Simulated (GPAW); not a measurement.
# CSO (R3m) in GPAW: notebook, part 2 of 2

GPAW 26.7.0. The steps go on from the part before.

## 5. Band structure, PBEsol

File run.py:

```python
from ase import Atoms
from ase.dft.bandgap import bandgap
from ase.io import write
from ase.units import GPa
from gpaw import GPAW, PW, setup_paths

setup_paths.insert(0, '.')

atoms = Atoms(['S', 'O', 'C'],
              cell=[[3.2939890256, 1.9017854506, 2.0235195782],
                    [-3.2939890256, 1.9017854506, 2.0235195782],
                    [0.0, -3.8035709013, 2.0235195782]],
              scaled_positions=[[0.541004, 0.541004, 0.541004],
                                [0.991493, 0.991493, 0.991493],
                                [0.797703, 0.797703, 0.797703]],
              pbc=True)

calc = GPAW(mode=PW(800),
            xc='PBEsol',
            kpts={'size': (5, 5, 5), 'gamma': True},
            occupations={'name': 'fermi-dirac', 'width': 0.05},
            nbands=17,
            convergence={'density': 1e-05, 'energy': 1e-05},
            maxiter=150,
            txt='gpaw.txt')
atoms.calc = calc
energy = atoms.get_potential_energy()
forces = atoms.get_forces()
stress = atoms.get_stress()
calc.write('gs.gpw')
write('result.traj', atoms)
print(f'Energy: {energy:.6f} eV')
print('Forces (eV/A):')
print(forces.round(4))
print('Stress (GPa):', (stress / GPa).round(3))
print('Fermi level:', round(calc.get_fermi_level(), 4), 'eV')
print(f'Gap: {bandgap(calc)[0]:.4f} eV, direct: {bandgap(calc, direct=True)[0]:.4f} eV')

path = atoms.cell.bandpath('GPZQGFP1Q1LZ', npoints=100, eps=1e-4)
bs_calc = calc.fixed_density(kpts=path, symmetry='off', nbands=31,
                             convergence={'bands': 'CBM+6.0', 'eigenstates': 1e-6}, txt='bands.txt')
bs = bs_calc.band_structure()
bs.write('bs.json')
print(f'Gap on the path: {bandgap(bs_calc)[0]:.4f} eV')
```

Potentials or basis: PAW data sets generated in the run's folder for this functional, pw.

Started as:

```bash
$ gpaw-setup -f PBEsol C O S
$ OMP_NUM_THREADS=1 python run.py
```

gpaw.txt:

```text
__  _  _
 | _ |_)|_||  |
 |__||  | ||/\| - 26.7.0

Input parameters:
  mode=PW(ecut=800.0),
  convergence={'density': 1e-05, 'energy': 1e-05},
  kpts=MonkhorstPack(size=(5, 5, 5), gamma=True),
  maxiter=150,
  nbands=17,
  occupations=Occupations(name='fermi-dirac', width=0.05),
  xc=XC(name='PBEsol')

Diagonalizing LCAO Hamiltonian
Converting LCAO to pw mode

       O

       C

       S

Atoms  # Å, Bohr magnetons
|   | symbol |         x |         y |        z |    initial magnetic moments |
|---|--------|-----------|-----------|----------|-----------------------------|
| 0 |      S |  0.000000 | -0.000000 | 3.284197 | ( 0.0000,  0.0000,  0.0000) |
| 1 |      O | -0.000000 | -0.000000 | 6.018916 | ( 0.0000,  0.0000,  0.0000) |
| 2 |      C | -0.000000 | -0.000000 | 4.842503 | ( 0.0000,  0.0000,  0.0000) |

Unit cell  # Å
| periodic |         x |         y |        z |  lengths |    angles |
|----------|-----------|-----------|----------|----------|-----------|
[... 188 lines left out ...]
  Kinetic:          23.048405
  Coulomb:         -26.265145
  Zero:              0.341461
  External:          0.000000
  Xc:              -17.940910
  Entropy:           0.000000
  Spinorbit:         0.000000
  ----------------------------
  Free energy:     -20.816188
  Extrapolated:    -20.816188

dipole moment: (-0.000000, -0.000000, 17.534439)  # |e|*Ang

Fermi level: -0.202
Eigenvalues  # (at kpt = [0.000, 0.000, 0.000])
| band index |      eig [eV] | occ [0-2] |
|------------|---------------|-----------|
|          0 |       -23.213 |     2.000 |
|          1 |       -15.554 |     2.000 |
|          2 |        -8.602 |     2.000 |
|          3 |        -6.331 |     2.000 |
|          4 |        -6.331 |     2.000 |
|          5 |        -6.236 |     2.000 |
[... 9 lines left out ...]
|         15 |        10.957 |     0.000 |
|         16 |        12.865 |     0.000 |

Gap: 4.950 eV
Transition (v -> c):
  (s=0, k=9, n=7, [0.40, 0.00, 0.00]) -> (s=0, k=1, n=8, [0.20, 0.00, -0.20])
Direct/indirect transitions are different
Direct gap: 5.074 eV
Transition at: (s=0, k=9, n=7, [0.40, 0.00, 0.00])

Forces  # eV/Ang
|       x |        y |        z |
|---------|----------|----------|
| 0.00000 |  0.00000 | -0.18426 |  # S    0
| 0.00000 |  0.00000 | -0.68041 |  # O    1
| 0.00000 | -0.00000 |  0.86474 |  # C    2

Stress tensor  # eV/Ang^3
|         x |        y |         z |
|-----------|----------|-----------|
|  0.000970 | 0.000000 | -0.000000 |
|  0.000000 | 0.000970 |  0.000000 |
| -0.000000 | 0.000000 |  0.008285 |

# Writing to gs.gpw (mode='')
```

stdout:

```text
Energy: -20.816188 eV
Forces (eV/A):
[[ 0.      0.     -0.1843]
 [ 0.      0.     -0.6804]
 [ 0.     -0.      0.8647]]
Stress (GPa): [ 0.155  0.155  1.327  0.    -0.     0.   ]
Fermi level: -0.202 eV
Gap: 4.9500 eV, direct: 5.0738 eV
Gap on the path: 4.8931 eV
```

bands.txt:

```text
Diagonalizing LCAO Hamiltonian
Converting LCAO to pw mode
convergence criteria:
- Maximum integral of absolute [eigenst]ate change: 1e-06 eV^2 / valence electron
maximum number of iterations: 150

SCF iterations
|iter     | |      energy | eigst |  dens |
|---------|-|-------------|-------|-------|
|iter:   1| |             | +0.98 |       |
[... 105 lines left out ...]
         [ 0.5       , -0.26666667,  0.26666667],
         [ 0.5       , -0.3       ,  0.3       ],
         [ 0.5       , -0.33333333,  0.33333333],
         [ 0.5       , -0.36666667,  0.36666667],
         [ 0.5       , -0.4       ,  0.4       ],
         [ 0.5       , -0.43333333,  0.43333333],
         [ 0.5       , -0.46666667,  0.46666667],
         [ 0.5       , -0.5       ,  0.5       ]])),
  maxiter=150,
  nbands=31,
  occupations=Occupations(name='fermi-dirac', width=0.05),
  symmetry=Symmetry(point_group=False, time_reversal=False),
  xc=XC(name='PBEsol')
```

Results:

```
Free energy             : -20.8162 eV
Pressure                : -0.5 GPa
Largest force           : 0.865 eV/Å
Band gap on the k mesh  : 4.95 eV, indirect (least direct gap 5.07 eV)
Band gap along the path : 4.89 eV, indirect (least direct gap 5.04 eV)
```

Forces in eV/Å, atoms in the order of the input:
```
S    0.000  0.000 -0.184
O    0.000  0.000 -0.680
C    0.000  0.000  0.865
```

Stress tensor (GPa, compression positive):
```
-0.16  0.00  0.00
 0.00 -0.16  0.00
 0.00  0.00 -1.33
```

Levels at the corners of the path, in eV from the valence-band top:
```tsv
point	band 5	band 6	band 7	band 8	band 9	band 10	band 11	band 12
Γ	-4.12	-4.02	-0.13	-0.13	4.95	4.95	5.61	8.56
P	-4.45	-4.32	-0.40	-0.40	5.52	5.52	7.34	9.65
Z	-4.45	-4.45	-0.48	-0.48	5.70	5.70	7.57	9.58
Q	-4.44	-4.12	-0.23	-0.23	5.23	5.23	7.07	9.75
Γ	-4.12	-4.02	-0.13	-0.13	4.95	4.95	5.61	8.56
F	-4.23	-4.09	-0.17	-0.14	4.97	5.29	7.06	8.82
P1	-4.45	-4.32	-0.40	-0.40	5.52	5.52	7.34	9.65
Q1	-4.44	-4.12	-0.23	-0.23	5.23	5.23	7.07	9.75
L	-4.23	-4.13	-0.43	0.00	5.07	5.50	7.98	8.44
Z	-4.45	-4.45	-0.48	-0.48	5.70	5.70	7.57	9.58
```

## 6. Equation of state, PBEsol

File run.py:

```python
from ase import Atoms
from ase.eos import EquationOfState
from ase.io import Trajectory
from ase.units import GPa
from gpaw import GPAW, PW, setup_paths

setup_paths.insert(0, '.')

atoms = Atoms(['S', 'O', 'C'],
              cell=[[3.2939890256, 1.9017854506, 2.0235195782],
                    [-3.2939890256, 1.9017854506, 2.0235195782],
                    [0.0, -3.8035709013, 2.0235195782]],
              scaled_positions=[[0.541004, 0.541004, 0.541004],
                                [0.991493, 0.991493, 0.991493],
                                [0.797703, 0.797703, 0.797703]],
              pbc=True)

traj = Trajectory('eos.traj', 'w')
volumes, energies = [], []
for x in [0.94, 0.96, 0.98, 1.0, 1.02, 1.04, 1.06]:
    a = atoms.copy()
    a.set_cell(atoms.cell * x**(1 / 3), scale_atoms=True)
    calc = GPAW(mode=PW(800),
                xc='PBEsol',
                kpts={'size': (5, 5, 5), 'gamma': True},
                occupations={'name': 'fermi-dirac', 'width': 0.05},
                nbands=17,
                convergence={'density': 1e-05, 'energy': 1e-05},
                maxiter=150,
                txt=f'eos-{x:.2f}.txt')
    a.calc = calc
    energies.append(a.get_potential_energy(force_consistent=True))
    volumes.append(a.get_volume())
    p = -a.get_stress()[:3].mean() / GPa
    calc.write(f'eos-{x:.2f}.gpw')
    traj.write(a)
    print(f'{x:.2f} {volumes[-1]:10.4f} A^3 {energies[-1]:14.6f} eV {p:9.3f} GPa', flush=True)

v0, e0, B = EquationOfState(volumes, energies, eos='birchmurnaghan').fit()
print(f'V0 = {v0:.4f} A^3, E0 = {e0:.6f} eV, B0 = {B / GPa:.2f} GPa')
```

Potentials or basis: PAW data sets generated in the run's folder for this functional, pw.

Started as:

```bash
$ gpaw-setup -f PBEsol C O S
$ OMP_NUM_THREADS=1 python run.py
```

Standard output:

```text
__  _  _
 | _ |_)|_||  |
 |__||  | ||/\| - 26.7.0

Input parameters:
  mode=PW(ecut=800.0),
  convergence={'density': 1e-05, 'energy': 1e-05},
  kpts=MonkhorstPack(size=(5, 5, 5), gamma=True),
  maxiter=150,
  nbands=17,
  occupations=Occupations(name='fermi-dirac', width=0.05),
  xc=XC(name='PBEsol')

Diagonalizing LCAO Hamiltonian
Converting LCAO to pw mode

       O

       C

       S

Atoms  # Å, Bohr magnetons
|   | symbol |         x |         y |        z |    initial magnetic moments |
|---|--------|-----------|-----------|----------|-----------------------------|
| 0 |      S | -0.000000 | -0.000000 | 3.217153 | ( 0.0000,  0.0000,  0.0000) |
| 1 |      O | -0.000000 | -0.000000 | 5.896047 | ( 0.0000,  0.0000,  0.0000) |
| 2 |      C | -0.000000 | -0.000000 | 4.743649 | ( 0.0000,  0.0000,  0.0000) |

Unit cell  # Å
| periodic |         x |         y |        z |  lengths |    angles |
|----------|-----------|-----------|----------|----------|-----------|
|      yes |  3.226746 |  1.862963 | 1.982212 | 4.220389 | 99.735955 |
|      yes | -3.226746 |  1.862963 | 1.982212 | 4.220389 | 99.735955 |
|      yes |  0.000000 | -3.725925 | 1.982212 | 4.220389 | 99.735955 |

Number of symmetries: 6
Symmetry operations  # r_c * U_cc + t_c -> r_c
|   | kind |            matrix            |
|---|------|------------------------------|
| 0 |  E   |  1, 0, 0,  0, 1, 0,  0, 0, 1 |
| 1 |  σ   |  1, 0, 0,  0, 0, 1,  0, 1, 0 |
| 2 |  σ   |  0, 1, 0,  1, 0, 0,  0, 0, 1 |
| 3 |  C3  |  0, 1, 0,  0, 0, 1,  1, 0, 0 |
[... 144 lines left out ...]

poisson solver:
  ecut: 6400.0  # eV

xc functional:
  name: PBEsol with 2 nearest neighbor stencil

convergence criteria:
- Maximum integral of absolute [dens]ity change: 1e-05 electrons / valence electron
- Maximum [total energy] change in last 3 cyles: 1e-05 eV / valence electron
- Maximum integral of absolute [eigenst]ate change: 4e-08 eV^2 / valence electron
maximum number of iterations: 150

SCF iterations
|iter     | |      energy | eigst |  dens |
|---------|-|-------------|-------|-------|
|iter:   1| |  -21.976500 | +0.64 |       |
|iter:   2| |  -21.674942 | -1.53 | -0.90 |
|iter:   3| |  -20.791192 | -1.38 | -0.96 |
|iter:   4| |  -20.773561 | -2.48 | -1.46 |
|iter:   5| |  -20.769606 | -3.08 | -1.81 |
|iter:   6| |  -20.769165 | -3.72 | -2.29 |
|iter:   7| |  -20.769120 | -4.99 | -2.84 |
|iter:   8| |  -20.769132c| -5.82 | -3.21 |
|iter:   9| |  -20.769132c| -7.26 | -3.94 |
|iter:  10| |  -20.769132c| -8.23c| -4.48 |
|iter:  11| |  -20.769132c| -8.63c| -5.18c|

Converged in 11 steps
Energy contributions relative to reference atoms: (reference = -13897.128231)

Energy contributions:
  Kinetic:          29.651102
  Coulomb:         -31.489692
  Zero:              0.324706
  External:          0.000000
  Xc:              -19.255248
  Entropy:           0.000000
  Spinorbit:         0.000000
  ----------------------------
  Free energy:     -20.769132
  Extrapolated:    -20.769132

dipole moment: (-0.000000, -0.000000, 17.250146)  # |e|*Ang

Fermi level: 0.166
Eigenvalues  # (at kpt = [0.000, 0.000, 0.000])
| band index |      eig [eV] | occ [0-2] |
|------------|---------------|-----------|
|          0 |       -23.221 |     2.000 |
|          1 |       -15.448 |     2.000 |
|          2 |        -8.267 |     2.000 |
|          3 |        -6.219 |     2.000 |
|          4 |        -6.219 |     2.000 |
|          5 |        -5.883 |     2.000 |
[... 9 lines left out ...]
|         15 |        11.521 |     0.000 |
|         16 |        13.752 |     0.000 |

Gap: 5.094 eV
Transition (v -> c):
  (s=0, k=9, n=7, [0.40, 0.00, 0.00]) -> (s=0, k=1, n=8, [0.20, 0.00, -0.20])
Direct/indirect transitions are different
Direct gap: 5.237 eV
Transition at: (s=0, k=1, n=7, [0.20, 0.00, -0.20])

Stress tensor  # eV/Ang^3
|         x |         y |         z |
|-----------|-----------|-----------|
|  0.000620 | -0.000000 | -0.000000 |
| -0.000000 |  0.000620 |  0.000000 |
| -0.000000 |  0.000000 | -0.073083 |

# Writing to eos-0.94.gpw (mode='')
```

eos-0.96.txt:

```text
SCF iterations
|iter     | |      energy | eigst |  dens |
|---------|-|-------------|-------|-------|
|iter:   1| |  -21.951509 | +0.63 |       |
|iter:   2| |  -21.660840 | -1.55 | -0.91 |
|iter:   3| |  -20.820863 | -1.40 | -0.96 |
|iter:   4| |  -20.803893 | -2.49 | -1.46 |
|iter:   5| |  -20.799480 | -3.07 | -1.80 |
[... 49 lines left out ...]
Direct/indirect transitions are different
Direct gap: 5.183 eV
Transition at: (s=0, k=1, n=7, [0.20, 0.00, -0.20])

Stress tensor  # eV/Ang^3
|         x |         y |         z |
|-----------|-----------|-----------|
|  0.000759 | -0.000000 |  0.000000 |
| -0.000000 |  0.000759 |  0.000000 |
|  0.000000 |  0.000000 | -0.043278 |

# Writing to eos-0.96.gpw (mode='')
```

What came out:

* Equilibrium volume: 25.18 Å³/atom
* Bulk modulus at fixed shape and positions: 65 GPa
* Pressure derivative of the bulk modulus: 4.1

Energy against volume, from the lowest point:
```csv
volume (Å³/atom),energy (meV/atom)
23.831,15.69
24.338,5.74
24.845,0.61
25.353,0.00
25.860,3.30
26.367,10.20
26.874,20.37
```

Caveat: the cell was scaled at fixed shape and fractional positions, which overstates the stiffness of a crystal with free parameters, most of all of layers and chains.

## 7. The runs side by side

| task | level | potentials or basis | band path | band points | gap on the mesh (eV) | pressure (GPa) | V0 of scaled cells (Å³/atom) | B0 (GPa) | largest force (eV/Å) |
| --- | --- | --- | --- | --- | --- | --- | --- | --- | --- |
| band structure | LDA | the program's PAW data sets (release 1.2.1) made for this functional, pw | GPZQGFP1Q1LZ | 100 | 4.83 | -2.2 | - | - | 1.17 |
| equation of state | LDA | the program's PAW data sets (release 1.2.1) made for this functional, pw | - | - | - | - | 24.54 | 68 | - |
| band structure | PBE | GPAW PAW data sets (gpaw-data 1.2.1), pw | GPZQGFP1Q1LZ | 100 | 4.96 | 0.2 | - | - | 0.81 |
| band structure | PBEsol | PAW data sets generated in the run's folder for this functional, pw | GPZQGFP1Q1LZ | 100 | 4.95 | -0.5 | - | - | 0.86 |
| equation of state | PBEsol | PAW data sets generated in the run's folder for this functional, pw | - | - | - | - | 25.18 | 65 | - |

Alike in all rows: no spin polarisation; cell as given; k mesh 5 × 5 × 5; cutoff (eV) 800; smearing fermi-dirac 0.05 eV.

Caveats: the cell was scaled at fixed shape and fractional positions, which overstates the stiffness of a crystal with free parameters, most of all of layers and chains (some runs); forces of over 1 eV/Å show positions far from the minimum, so gaps and moduli don't describe the material at rest (some runs).

Absolute energies hang on the potentials; compare differences alone.
